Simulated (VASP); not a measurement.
A run of VASP 6.6.1 is set up as follows.

The input INCAR:

```
SYSTEM = TlCl
ALGO = Normal ; EDIFF = 1E-6
ENCUT = 520 ; GGA = CA
ISIF = 2 ; ISMEAR = 0
LASPH = .True. ; LCHARG = .True.
LELF = .True. ; LREAL = .False.
LVHAR = .True. ; LWAVE = .False.
NBANDS = 17 ; NELM = 100
PREC = Accurate ; SIGMA = 0.05
```

KPOINTS

```
k-points
0
Gamma
  8 8 8
  0 0 0
```

POSCAR

```
TlCl
1.0
    3.8340000000      0.0000000000      0.0000000000
    0.0000000000      3.8340000000      0.0000000000
    0.0000000000      0.0000000000      3.8340000000
Tl Cl
1 1
Direct
    0.0322753486      0.0322753486      0.0000000000
    0.5000000000      0.5000000000      0.5000000000
```

Potentials or basis: VASP PAW LDA potentials, release 64 (Tl_d, Cl).

Launch:

```console
$ cat potpaw_LDA.64/Tl_d/POTCAR potpaw_LDA.64/Cl/POTCAR > POTCAR
$ mpirun -np 1 vasp_std > vasp.out
```

**Question.** What does it give for the pressure?

**Answer.** -3.0 GPa.

**Question.** Predict the largest force.

**Answer.** 0.008 eV/Å.

**Question.** What does it give for the band gap on the k mesh?

**Answer.** 1.86 eV, indirect (least direct gap 1.88 eV).

Stress tensor (GPa, compression positive):
```
-2.96  0.09  0.00
 0.09 -2.96  0.00
 0.00  0.00 -3.01
```

Caveat: spin-orbit coupling is left out, which as a rule narrows the gap of such compounds by several tenths of an eV. A k mesh can miss the band edges.

The LDA single point behind this (2 atoms in its input) took 40 s on one MPI rank of AMD EPYC 9R45 (Zen 5). The host was shared with other jobs.
